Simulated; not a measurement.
Runs of the program on CuPt. It takes space group R-3m (No. 166, trigonal). The conventional cell has a = 2.725 Å, b = 2.725 Å, c = 12.733 Å, α = 90.00°, β = 90.00°, γ = 120.00°. Pt (site symmetry -3m) has 6 Cu at 2.64 Å and 6 Pt at 2.72 Å as nearest neighbours. Around Cu (site symmetry -3m) lie 6 Pt at 2.64 Å and 6 Cu at 2.72 Å. The cell comes from a database or a generator and needn't be the stable form of this composition.

```tsv
task	level	cell	k mesh	atoms under strain	gap on the mesh (eV)	pressure (GPa)	relaxed volume (Å³/atom)
relaxation of cell and atoms	RPBE+D3(BJ)	relaxed	11 × 11 × 11	-	none	0.0	11.94
elastic constants	PBE	as given	8 × 8 × 8	relaxed	none	(a)	-
phonons	PBEsol	as given	8 × 8 × 8	-	none	-	-
relaxation of cell and atoms	PBEsol+D4	relaxed	11 × 11 × 11	-	none	0.0	13.17
relaxation of cell and atoms	RPBE+D4	relaxed	11 × 11 × 11	-	none	0.0	13.44
```

Alike in all rows: potentials or basis built-in PAW; no spin polarisation; cutoff (eV) 420; smearing fermi-dirac 0.05 eV.

Problem. Estimate the missing entries.

Solution. (a) 5.8.

Caveats: the PAW data sets come from PBE, with cores solved anew for the run's functional, which leaves a small shift of forces and pressure (some runs); the plane-wave basis is chosen anew once the cell has moved, so the energies of steps on either side of that aren't comparable (some runs); pairwise dispersion overbinds metals, which lowers pressure and volume (some runs); the cell is more than 3 GPa from zero pressure, which shifts response properties (some runs); elastic constants of metals need much finer meshes, so these are rough (some runs).

A k mesh can miss the band edges, and the runs leave out spin-orbit coupling on Pt.

A gap of «none» marks a metal or a gap under the smearing width.

Wall-clock times: RPBE+D4 cell relaxation (2 atoms), 36 s; PBEsol+D4 cell relaxation (2 atoms), 39 s; PBE elastic-constant run (2 atoms), 49 s; RPBE+D3(BJ) cell relaxation (2 atoms), 63 s; PBEsol phonon run, 73 s. They ran on 2 threads of Intel Xeon at 2.5 GHz (Skylake/Cascade Lake). Launch command: `dft run input.yaml --threads 2 --pin off --max-ram 5632MiB --backend cpu --events-out ev --progress --plain --runs-dir out`. Each time covers all that its run computed. The hosts were shared, and the program was a development build.
